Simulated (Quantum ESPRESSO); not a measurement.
SbAs:

```
Sb As
1.0
     2.03271    1.17359    3.71659
    -2.03271    1.17359    3.71659
     0.00000   -2.34718    3.71659
Sb As
1 1
Direct
  0.77090 0.77090 0.77090
  0.22910 0.22910 0.22910
```

The cell is a database's computed one.

Program: Quantum ESPRESSO 7.5. Alike in all runs: no spin polarisation; cell as given; smearing fermi-dirac 0.05 eV. Hardware: 2 MPI ranks on Arm Neoverse V2 (shared host).

Order these runs on this cell by their wall time, lowest first.
A. task single point; level PBEsol; potentials or basis GBRV 1.5 PBEsol; k mesh 8 × 8 × 8; cutoff (eV) 612; SCF threshold 4e-10 Ry
B. task band structure; level LDA; potentials or basis GBRV 1.5 LDA; k mesh 8 × 8 × 8; cutoff (eV) 612; form of the LDA correlation PZ81; SCF threshold 4e-10 Ry
C. task band structure; level r2SCAN; potentials or basis SG15 PBE 1.2; k mesh 6 × 6 × 6; cutoff (eV) 952; SCF threshold 1e-08 Ry; symmetry off

A (21 s), B (44 s), C (240 s).
